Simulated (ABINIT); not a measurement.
Crystal: Ta2Se.

```
Ta Se
1.0
     3.37500    0.00000    0.00000
     0.00000    3.37500    0.00000
     0.00000    0.00000    9.83200
Ta Se
4 2
Direct
  0.00000 0.50000 0.92240
  0.50000 0.00000 0.07760
  0.00000 0.50000 0.24470
  0.50000 0.00000 0.75530
  0.00000 0.50000 0.63350
  0.50000 0.00000 0.36650
```

| Item | Value |
| --- | --- |
| Program | ABINIT 10.8.3 (patched build) |
| Task | relaxation of cell and atoms |
| Functional | PBEsol |
| Potentials or basis | JTH PAW PBE v2.0 |
| Cutoff | 517 eV |
| k mesh | 7 × 7 × 3 |
| Occupations | fermi-dirac, width 0.05 eV |
| Spin | no spin polarisation |

At the start: pressure -2.5 GPa; volume 18.67 Å³/atom.

Problem. How do energy, volume and symmetry change on relaxing?

Solution. Over 20 steps the energy falls by 2.7 meV/atom and the volume is 18.49 Å³/atom (-0.9 %); space group P4/nmm (No. 129, to 0.05 Å).

The path:
```csv
step,energy change (eV),largest force (eV/Å),pressure (GPa),volume (Å³)
1,0.0000,0.1923,-2.55,111.99
2,-0.0113,0.1646,-1.17,111.12
3,-0.0060,0.4848,-0.15,110.44
4,-0.0144,0.1441,-0.30,110.60
5,-0.0150,0.1112,-0.16,110.52
6,-0.0157,0.0163,0.04,110.43
7,-0.0157,0.0151,0.03,110.45
8,-0.0159,0.0043,0.03,110.59
9,-0.0159,0.0088,-0.01,110.66
10,-0.0160,0.0082,-0.05,110.80
11,-0.0141,0.1276,0.74,110.86
12,-0.0160,0.0054,-0.11,110.98
13,-0.0161,0.0046,-0.09,110.96
14,-0.0160,0.0275,-0.02,110.97
15,-0.0161,0.0063,-0.07,110.95
16,-0.0161,0.0059,-0.05,110.94
17,-0.0161,0.0059,-0.01,110.98
18,-0.0161,0.0018,-0.02,110.94
19,-0.0161,0.0007,-0.01,110.95
20,-0.0161,0.0012,0.00,110.96
```

Final structure:
```xyz
6
Lattice="3.3588 0.0000 0.0000 0.0000 3.3588 0.0000 0.0000 0.0000 9.8352" Properties=species:S:1:pos:R:3 pbc="T T T"
Ta    0.0000    1.6794    9.0859
Ta    1.6794    0.0000    0.7493
Ta    0.0000    1.6794    2.3855
Ta    1.6794    0.0000    7.4497
Se    0.0000    1.6794    6.2504
Se    1.6794    0.0000    3.5848
```

Caveat: the PAW data sets were made with another functional, which shifts forces and pressure a little.

The PBEsol cell relaxation behind this (6 atoms in its input) took 20 min (wall time) on 4 MPI ranks of Intel Xeon Platinum 8259CL (Skylake/Cascade Lake). The command was `mpirun --bind-to none -np 4 abinit run.abi > log 2>&1`. The host was shared with other jobs, which can slow a run.
